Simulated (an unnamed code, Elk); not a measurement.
## unnamed-code LAPW against Elk on Ca

```
Ca
1.0
     0.00000    2.79420    2.79420
     2.79420    0.00000    2.79420
     2.79420    2.79420    0.00000
Ca
1
Direct
  0.00000 0.00000 0.00000
```

Structure: COD 9011033, as refined from experiment and not relaxed.

Levels of theory: DFT, PBE, all-electron LAPW, scalar-relativistic (unnamed code); DFT, PBE, all-electron APW+lo, Dirac cores, scalar-relativistic bands (Elk 11.2.3 with local patches).

For LAPW: a Γ-centred 11×11×11 k mesh, Fermi–Dirac smearing of 0.05 eV, basis error target 1 meV/atom, no spin polarisation. Elk uses a Γ-centred 9×9×9 k mesh, Fermi–Dirac smearing of 0.0544 eV, R·Kmax = 8 on the mean sphere radius, lmax = 10; local orbitals for empty d or f shells were added to the species files.

Levels are in eV from the Fermi level of each run, named by the unnamed code's filling and matched by band index.

**Question.** Give the gap or its absence and band levels at some symmetry points as each program finds them.

**Answer.** Gap: none at this level of theory (metallic, semimetallic, or a small gap that the functional closes).
| quantity | unnamed code | Elk | difference |
| --- | --- | --- | --- |
| third level below zero at L (0.500, 0.500, 0.500) | -23.040 | -23.041 | -0.001 |
| highest filled level at L (0.500, 0.500, 0.500) | -0.183 | -0.183 | 0.000 |
| lowest empty level at L (0.500, 0.500, 0.500) | 2.184 | 2.180 | -0.004 |
| third level below zero at K (0.375, 0.375, 0.750) | -23.117 | -23.119 | -0.002 |
| highest filled level at K (0.375, 0.375, 0.750) | -23.058 | -23.059 | -0.001 |
| lowest empty level at K (0.375, 0.375, 0.750) | 0.048 | 0.046 | -0.002 |
| third empty level at K (0.375, 0.375, 0.750) | 0.795 | 0.792 | -0.003 |
| third level below zero at Γ (0.000, 0.000, 0.000) | -23.023 | -23.024 | -0.001 |
| highest filled level at Γ (0.000, 0.000, 0.000) | -3.960 | -3.965 | -0.005 |
| lowest empty level at Γ (0.000, 0.000, 0.000) | 2.293 | 2.288 | -0.005 |

**Question.** How closely do the listed levels (all under 8 eV) agree, and where least?

**Answer.** On average within 2 meV; the largest difference is 5 meV, for the highest filled level at Γ (0.000, 0.000, 0.000). Mesh, smearing or basis can differ between the runs, so the differences give a measure of numerical error and don't rank the programs.

Wall time: unnamed code, 1.4 s on one thread (processor not recorded). Time covers all that its run computed. Some hosts were shared with other jobs. The unnamed code was a development build.
